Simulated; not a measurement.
**Property card for SrSnP**

Method: DFT r2SCAN, scalar-relativistic, plane waves, PAW.

Plane waves to 500 eV, a k mesh through Γ of 8×8×4 on the computed 6-atom cell and Gaussian smearing (0.10 eV); no spin polarisation.

The structure is relaxed at this level of theory with its symmetry kept. Whether it is the stable form of this composition wasn't checked.

```cif
data_structure
_symmetry_space_group_name_H-M 'P 1'
_symmetry_Int_Tables_number 1
_cell_length_a 4.3782
_cell_length_b 4.3782
_cell_length_c 8.9823
_cell_angle_alpha 90.000
_cell_angle_beta 90.000
_cell_angle_gamma 90.000
_cell_volume 172.18
loop_
_atom_site_label
_atom_site_type_symbol
_atom_site_fract_x
_atom_site_fract_y
_atom_site_fract_z
_atom_site_occupancy
Sr1 Sr 0.00000 0.50000 0.66687 1
Sr2 Sr 0.50000 0.00000 0.33313 1
Sn1 Sn 0.50000 0.00000 0.94801 1
Sn2 Sn 0.00000 0.50000 0.05199 1
P1 P 0.00000 0.50000 0.32567 1
P2 P 0.50000 0.00000 0.67433 1
```

```json
{"Space group": "P4/nmm (No. 129)", "Volume per atom": "28.70 Å³", "Formation energy from the elements' standard states (uncorrected)": "-0.877 eV/atom", "Generalised Kohn–Sham band gap": "none (metal)", "Density of states at the Fermi level": "1.82 states/eV per cell", "Löwdin character within 0.5 eV of the Fermi level": "Sn 5p 48 %, P 3p 38 %, unprojected 7 %", "Bulk modulus": "45 GPa", "Its pressure derivative": "4.3", "Bader charges (e)": "Sr (2 in the cell) 1.46, Sn (2 in the cell) 0.08, P (2 in the cell) -1.53"}
```

Cost: 6 runs of about 16 core-minutes in all, on Arm Neoverse V2 (shared hosts).